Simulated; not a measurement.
## TaRu (P4/mmm): total moment held at 0.2 μB

Level of theory: DFT, PBE, all-electron LAPW, scalar-relativistic.

Command: `dft run input.yaml --threads 1 --pin off --max-ram 3072MiB --backend cpu --events-out ev --progress --plain --runs-dir out`

```yaml
crystal:
  lattice:
    - [3.053, 0.0, 0.0]
    - [0.0, 3.053, 0.0]
    - [0.0, 0.0, 3.389]
  atoms:
    - { symbol: Ta, position: [0.5, 0.5, 0.5], spin: 0.1 }
    - { symbol: Ru, position: [0.0, 0.0, 0.0], spin: 0.1 }
magnetization:
  spin_polarized: true
  initial_magnetization: 0.2
  spin_locking: { lock_magnetization: hard }
kpoints:
  mp_grid: { grid: [11, 11, 10] }
scf:
  occupations: { method: fermi_dirac, width: 0.1 }
  lower_state_search: "off"
hamiltonian:
  xc: pbe
  pseudopotentials: { kind: all_electron, lapw: { basis_error: 0.001 } }
output:
  forces: true
  stress: true
  eigenvalues: false
```

Log:

```
settings of this run that can trade accuracy for cost: output.eigenvalues: false. Do not mix this run's numbers with those of runs without the same settings; the input reference describes each key
LAPW: plane waves up to 8.488 Å⁻¹, error target 1.0e-3 eV per atom; small_component_spin mean_spin; Ru in spheres of 1.339 Å, 26 of its electrons in bands, Dirac shells []; Ta in spheres of 1.405 Å, 43 of its electrons in bands, Dirac shells [] (how accurate: hamiltonian.pseudopotentials.lapw.basis_error, Limitations)
Engine: dft
Pseudopotentials: kind: all_electron
Pseudopotential: Ta, LAPW, valence charge 43, lapw/all_electron/scalar/gaussian/Ta, Koelling and Harmon's equation, gaussian nucleus
Pseudopotential: Ru, LAPW, valence charge 26, lapw/all_electron/scalar/gaussian/Ru, Koelling and Harmon's equation, gaussian nucleus
Functional definition: PBE
  parameter kappa = 0.804
  parameter beta = 0.06672455060314922
  exchange = pbe_x(kappa = kappa, mu = beta*pi^2/3)
  correlation = pbe_c(beta = beta)
Crystal: 2 atoms, lattice volume = 31.588 Å³
Basis set: ecut = 274.51454254926375 eV, 329 PW (Γ), exchange–correlation at level 2
Bands: 42, of which v1, the nominal top of the filled ones, is band 35 counted from 1 (34 counted from 0)
Symmetry: 16 space group operations
Space group: P4/mmm (ITA 123), of the structure as read, at distance tolerance 3.2e-5 Å
Magnetic group: BNS 123.339 (UNI 999), of the structure as read, at distance tolerance 3.2e-5 Å
k-points: 126 of 1210
Non-local potential: Ta, projectors of the file, none
Non-local potential: Ru, projectors of the file, none
Initial density: superposition of atomic densities (chi_scale 0.1, normalization cell)
Starting moments: Σ|m| = 0.2 μB on 2 of 2 sites
Initial wavefunctions: plane waves of lowest kinetic energy (no species holds an atomic orbital)
Functional: x = pbe(κ = 0.804, μ = 0.2195149727645171), c = pbe(β = 0.06672455060314922)
iter 1 solved again at ethr=1.44e-3 eV; its pass at ethr=1.00e-1 eV (dr2=9.94e-1 eV) is discarded
SCF iter   1: F=—  HF=-547865.844323 eV  |F-HF|=—  |Δ(HF+E_count)|=         —  Δρ=2.78e-2 (↑2.74e-2 ↓2.78e-2)  dr2=9.95e-1  dr2_m=1.42e-4  M=0.200 μB ∫|m|=0.200 μB  β_m=0.30  ethr=1.44e-3  ⟨swp⟩=2.1  Hψ=64750  notcnv=0
preconditioner: auto → Kerker (q_TF=auto, 3.108 Å⁻¹)  [metal: Δε(μ)=0.001 eV  Ē_g=21.025 eV  σ=0.100 eV  W_gap=0.00  n_scr=18 (ndim 8)  ℏωp=38.0 eV  f_vac=0.000  D(μ)=2.01/eV (n_scr^D=18)]
spin=Collinear: Kerker preconditioning applied to the charge; magnetization (m = ρ↑ − ρ↓) channel mixes plain (no charge-response kernel on spin).
SCF iter   2: F=—  HF=-547865.190824 eV  |F-HF|=—  |Δ(HF+E_count)|=   6.53e-1  Δρ=1.94e-2 (↑1.90e-2 ↓1.94e-2)  dr2=7.81e-1  dr2_m=6.96e-5  M=0.200 μB ∫|m|=0.200 μB  β_m=0.27  ethr=1.44e-3  ⟨swp⟩=2.0  Hψ=32225  notcnv=0
SCF iter   3: F=—  HF=-547864.999099 eV  |F-HF|=—  |Δ(HF+E_count)|=   1.92e-1  Δρ=1.08e-2 (↑1.08e-2 ↓1.08e-2)  dr2=1.24e-1  dr2_m=5.76e-5  M=0.200 μB ∫|m|=0.200 μB  β_m=0.45  ethr=1.13e-3  ⟨swp⟩=2.0  Hψ=28413  notcnv=0
SCF iter   4: F=—  HF=-547864.923391 eV  |F-HF|=—  |Δ(HF+E_count)|=         —  Δρ=4.53e-3 (↑4.48e-3 ↓4.53e-3)  dr2=3.26e-2  dr2_m=5.61e-6  M=0.200 μB ∫|m|=0.200 μB  β_m=0.46  ethr=1.79e-4  ⟨swp⟩=2.0  Hψ=31428  notcnv=0
the basis was enlarged: its passes take 732.3 KiB over the memory plan, 2 of 2 planned eigensolver slots
SCF iter   5: F=—  HF=-547864.920097 eV  |F-HF|=—  |Δ(HF+E_count)|=   3.29e-3  Δρ=2.82e-3 (↑2.77e-3 ↓2.82e-3)  dr2=1.04e-2  dr2_m=2.73e-6  M=0.200 μB ∫|m|=0.200 μB  β_m=0.71  ethr=4.73e-5  ⟨swp⟩=2.0  Hψ=31106  notcnv=0
SCF iter   6: F=—  HF=-547864.921264 eV  |F-HF|=—  |Δ(HF+E_count)|=   1.17e-3  Δρ=1.08e-3 (↑1.08e-3 ↓1.06e-3)  dr2=2.10e-3  dr2_m=6.81e-7  M=0.200 μB ∫|m|=0.200 μB  β_m=0.77  ethr=1.50e-5  ⟨swp⟩=2.0  Hψ=30972  notcnv=0
SCF iter   7: F=—  HF=-547864.921198 eV  |F-HF|=—  |Δ(HF+E_count)|=   6.60e-5  Δρ=3.71e-4 (↑3.71e-4 ↓3.60e-4)  dr2=2.46e-4  dr2_m=1.57e-7  M=0.200 μB ∫|m|=0.200 μB  β_m=0.76  ethr=3.05e-6  ⟨swp⟩=2.0  Hψ=31403  notcnv=0
iter 8 solved again at ethr=2.70e-8 eV; its pass at ethr=3.56e-7 eV (dr2=1.86e-5 eV) is discarded
SCF iter   8: F=—  HF=-547864.921165 eV  |F-HF|=—  |Δ(HF+E_count)|=   3.29e-5  Δρ=1.39e-4 (↑1.39e-4 ↓1.37e-4)  dr2=1.86e-5  dr2_m=3.82e-8  M=0.200 μB ∫|m|=0.200 μB  β_m=0.88  ethr=2.70e-8  ⟨swp⟩=2.0  Hψ=53233  notcnv=0
SCF iter   9: F=—  HF=-547864.921167 eV  |F-HF|=—  |Δ(HF+E_count)|=   1.63e-6  Δρ=3.44e-5 (↑3.44e-5 ↓3.23e-5)  dr2=1.89e-6  dr2_m=2.59e-9  M=0.200 μB ∫|m|=0.200 μB  β_m=0.94  ethr=2.70e-8  ⟨swp⟩=2.0  Hψ=31404  notcnv=0
SCF iter  10: F=—  HF=-547864.921167 eV  |F-HF|=—  |Δ(HF+E_count)|=   1.26e-7  Δρ=1.85e-5 (↑1.85e-5 ↓1.81e-5)  dr2=8.30e-7  dr2_m=8.88e-11  M=0.200 μB ∫|m|=0.200 μB  β_m=0.90  ethr=2.74e-9  ⟨swp⟩=2.0  Hψ=31404  notcnv=0
SCF iter  11: F=—  HF=-547864.921167 eV  |F-HF|=—  |Δ(HF+E_count)|=   1.37e-7  Δρ=5.64e-6 (↑5.51e-6 ↓5.64e-6)  dr2=2.80e-8  dr2_m=7.56e-11  M=0.200 μB ∫|m|=0.200 μB  β_m=0.87  ethr=1.20e-9  ⟨swp⟩=2.0  Hψ=31404  notcnv=0
SCF iter  12: F=-547864.921167 eV  HF=-547864.921167 eV  |F-HF|=1.78e-8  |Δ(HF+E_count)|=   2.00e-8  Δρ=2.40e-6 (↑2.40e-6 ↓2.34e-6)  dr2=8.20e-9  dr2_m=9.38e-12  M=0.200 μB ∫|m|=0.200 μB  ethr=4.06e-11  ⟨swp⟩=2.0  Hψ=31404  notcnv=0
SCF 1 converged in 12 iterations: F = -547864.921167 eV  dr2 = 8.20e-9
SCF converged after 12 iterations
Stability checked in part: among states of this total moment the steps that led to this state did not find it unstable. No probe was made; neither looks for a lower state of another moment (fixed_total_moment; see scf.lower_state_search)
Magnetization: 0.2000 μB (34.6000 up, 34.4000 down)
Absolute magnetization: 0.2003 μB (∫|ρ↑−ρ↓|)
Spin contamination: 0.0003 ħ² per cell (⟨S²⟩ above its minimum at these occupations)
Per-site moments (μB) at R_I (Å): [(0.07643299722293051, 1.404947962120164), (0.10174723931549678, 1.3394526146063483)]
Free energy (F): -547864.921167 eV
Harris-Foulkes:  -547864.921167 eV  (|F-HF|=1.78e-8)
Internal energy: -547864.855472 eV  (E = F + TS)
E sigma→0 (E₀):  -547864.888319 eV
Entropy (-TS):   -0.065695 eV (-32.847 meV/atom)
Fermi energy:    25.933298 (↑ 25.988555, ↓ 25.878041) eV
--- Per-component energies (eV) ---
  E_band       = -6531.538938
  E_kinetic    = 602149.761841
  E_xc         = -12265.408518
  E_electrostatic = -1137749.208795  (all electrons and nuclei)
  E_smearing   = -0.065695  (= −TS)
  E_closure    = 0.000000  (closes the sum)
  E_atoms      = -547845.313447  (free atoms, spherical and without spin; not in F)
  Σ components = -547864.921167   (vs F -547864.921167, Δ=0.00e0)
  Basis errors (estimates in eV, not in F): energy 2.6e-4 per atom: plane waves 2.2e-4 (1.1e-4 summed), levels above the bands 8.0e-42, relativity 6.3e-8, radial functions 4.3e-5, core shells 9.7e-7; eigenvalues (radial functions only) 4.4e-6; not estimated: angular momenta, meshes, grids; target (lapw.basis_error) 1.0e-3; muffin-tin radii Ru 1.339 Å, Ta 1.405 Å
--- Forces (eV/Å), atoms counted from 1 ---
  atom   1  Ta     0.00000000     0.00000000     0.00000000
  atom   2  Ru    -0.00000000    -0.00000000     0.00000000
  max |Σ_I F_I| component: 1.03e-29 eV/Å
--- Stress (GPa, compression-positive) ---
        3.292075       0.000000       0.000000
        0.000000       3.292075       0.000000
        0.000000       0.000000       4.004425
  P = ⅓ Tr σ = 3.5295 GPa (35.295 kbar)
settings of this run that can trade accuracy for cost: output.eigenvalues: false. Do not mix this run's numbers with those of runs without the same settings; the input reference describes each key
```

Site moments (μB): Ta1 0.08, Ru2 0.10. Cell moment 0.20 μB.

The magnetic group in the log treats spin as a scalar label, without spin–orbit coupling.

The runs typed with the search for lower states off end where their start leads. Spin–orbit coupling is left out although heavy atoms are present. None of this fixes the real material's magnetic order: only patterns that fit the cell were computed, at zero temperature, with a functional that can overstate moments.

It took 120 s on 1 thread of Arm Neoverse V1 (shared host), peak memory 0.9 GiB.
